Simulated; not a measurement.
**FeO2 under changes of volume**

One of the cells (12.715 Å³/atom); the others are scaled copies at fixed shape and fractional positions:

```
Fe O
1.0
     1.49585    0.86363    4.92114
    -1.49585    0.86363    4.92114
     0.00000   -1.72726    4.92114
Fe O
1 2
Direct
  0.50000 0.50000 0.50000
  0.23208 0.23208 0.23208
  0.76792 0.76792 0.76792
```

The cell comes from a database or a generator and needn't be the stable form of this composition.

| Item | Value |
| --- | --- |
| Program | unnamed code |
| Functional | PBEsol |
| Potentials or basis | built-in PAW |
| Cutoff | 420 eV (not typed: the program's choice for these potentials) |
| k mesh | 10 × 10 × 10 |
| Occupations | fermi-dirac, width 0.05 eV |
| Spin | collinear spin, ferromagnetic start |
| Starting moments | [3.0, 0.0, 0.0] μB |

```csv
volume (Å³/atom),energy over the lowest point (meV/atom),pressure (GPa),largest force (eV/Å)
11.952,0.00,-18.5,1.067
12.206,?,?,?
12.461,66.16,-22.9,1.465
12.715,104.03,-24.6,1.637
12.969,144.44,-26.1,1.792
13.224,187.12,-27.4,1.932
13.478,231.67,-28.5,2.058
```

Q: What does the run at 12.206 Å³/atom give?

A: Energy over the lowest point 31.35 meV/atom; pressure -20.8 GPa; largest force 1.276 eV/Å.

Worked out: A Birch-Murnaghan fit of order 3 (a polynomial in V^(-2/3)) to the other rows has no minimum within the range. It gives 31.26 meV/atom at 12.206 Å³/atom, against the run's 31.35, and -dE/dV = -20.9 GPa, against -20.8.

Energies are extrapolated to zero smearing.

Caveats: a cell with one magnetic atom can't hold antiferromagnetic order, which such compounds often take; the PAW data sets come from PBE, with cores solved anew for the run's functional, which leaves a small shift of forces and pressure; forces of over 1 eV/Å show positions far from the minimum, so gaps and moduli don't describe the material at rest.

Time and hardware: 7 timed runs behind this (PBEsol single point; inputs of 3 atoms) took 9.8 to 12 s of wall time each (median 12 s), on one thread of Intel Xeon at 2.3 GHz. Launch command: `dft run input.yaml --threads 1 --pin off --max-ram 3584MiB --backend cpu --events-out ev --progress --plain --runs-dir out`. The hosts were shared with other jobs. The program was a development build.
